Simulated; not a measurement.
## Property card for ZrCl$_{2}$

Level of theory: DFT PBE+D3(BJ), scalar-relativistic, plane waves, PAW.

Settings: cutoff 420 eV, Γ-centred mesh 9×9×9 on the computed 3-atom cell, Gaussian smearing of 0.02 eV; no spin polarisation.

The structure is relaxed at this level of theory with its symmetry kept. Whether it is the stable form of this composition wasn't checked.

It takes space group R3m (No. 160, trigonal). Conventional cell: a = 3.375 Å, b = 3.375 Å, c = 19.300 Å, α = 90.00°, β = 90.00°, γ = 120.00°. Zr (site symmetry 3m) has 6 Cl at 2.59 Å as nearest neighbours. Cl (site symmetry 3m) has 3 Zr at 2.59 Å as nearest neighbours. Cl (site symmetry 3m) has 3 Zr at 2.59 Å as nearest neighbours.

```
Volume per atom                                                                                                                                                                                                                     : 21.15 Å³
Kohn–Sham band gap                                                                                                                                                                                                                  : 0.81 eV, indirect from (0.081, 0.414, -0.258) to (-0.125, 0.000, 0.125)
Löwdin character of the top 1 eV of the valence band                                                                                                                                                                                : Zr 4d 83 %, Cl 3p 9 %
Löwdin character of the lowest 1 eV of the conduction band                                                                                                                                                                          : Zr 4d 77 %, Cl 3p 17 %, unprojected 5 %
Electron masses at the edge by Cartesian direction of the computed cell, whose vectors are (1.687, 0.974, 6.433), (-1.687, 0.974, 6.433), (0.000, -1.948, 6.433) Å (m_e; degenerate bands sorted by energy; no spin-orbit coupling) : x: 0.58; y: 0.75; z: 0.82
Hole masses at the edge by Cartesian direction of the computed cell, whose vectors are (1.687, 0.974, 6.433), (-1.687, 0.974, 6.433), (0.000, -1.948, 6.433) Å (m_e; degenerate bands sorted by energy; no spin-orbit coupling)     : x: 0.43; y: 0.43; z: over 30
Electronic dielectric constant xx, yy, zz of the computed cell, whose vectors are (1.687, 0.974, 6.433), (-1.687, 0.974, 6.433), (0.000, -1.948, 6.433) Å (independent particles)                                                   : 12.7, 12.7, 5.4
Bader charges (e)                                                                                                                                                                                                                   : Zr (1 in the cell) 1.38, Cl (1 in the cell) -0.69, Cl (1 in the cell) -0.69
```

An odd mesh misses points on the zone edge, so a gap read on it can be too wide.

Timing: 11 of the runs behind this (inputs of 3 atoms) took 11 s to 2.7 min of wall time each (median 49 s), on one thread of Arm Neoverse V1. Of these: PBE+D3(BJ) fixed-volume relaxation (7 runs), 36 to 50 s each; PBE+D3(BJ) cell relaxation, 53 s; PBE+D3(BJ) single point, 60 s. Launch command: `dft run input.yaml --threads 1 --pin off --max-ram 2560MiB --backend cpu --events-out ev --progress --plain --runs-dir out`. Each time covers all that its run computed. The hosts were shared, so the times are rough. The program was a development build.
